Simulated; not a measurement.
Sn2Pt:

```xyz
3
Lattice="0.0000 3.2125 3.2125 3.2125 0.0000 3.2125 3.2125 3.2125 0.0000" Properties=species:S:1:pos:R:3 pbc="T T T"
Pt    0.0000    0.0000    0.0000
Sn    4.8187    4.8187    4.8187
Sn    1.6062    1.6062    1.6062
```

```yaml
Program: an electronic-structure code
Task: single point
Functional: PBE
Potentials_or_basis: built-in PAW
Cutoff: "420 eV (not typed: the program's choice for these potentials)"
k_mesh: 7 × 7 × 7
Occupations: fermi-dirac, width 0.05 eV
Spin: no spin polarisation
```

On this cell: pressure 6.5 GPa; largest force zero by symmetry; band gap on the k mesh none (metal or under the smearing width).

The same run follows on a disturbed copy (atoms moved at random, drawn with an rms of 0.05 Å):

```
Pt Sn
1.0
     0.00000    3.21250    3.21250
     3.21250    0.00000    3.21250
     3.21250    3.21250    0.00000
Pt Sn
1 2
Direct
  0.00399 0.99779 0.99208
  0.74753 0.74484 0.75776
  0.24811 0.24053 0.26066
```

Problem. What does the disturbed cell give?

Solution. The energy (extrapolated to zero smearing) moves by +5.7 meV/atom; pressure 6.7 GPa; largest force 0.514 eV/Å; band gap on the k mesh none (metal or under the smearing width).

Forces on the atoms (eV/Å):
```
Pt   0.316  0.282 -0.290
Sn  -0.162 -0.068  0.068
Sn  -0.154 -0.215  0.222
```

Stress tensor (GPa, compression positive):
```
 6.67  0.34 -0.32
 0.34  6.68 -0.03
-0.32 -0.03  6.68
```

Run times: of two timed runs behind this (PBE single point; inputs of 3 atoms), the shorter took 0.71 s of wall time and the longer 6.8 s, on 2 threads of Intel Xeon 6975P-C (Granite Rapids). Launch command: `dft run input.yaml --threads 2 --pin off --max-ram 5120MiB --backend cpu --events-out ev --progress --plain --runs-dir out`. The hosts were shared, so the times are rough. The program was a development build.
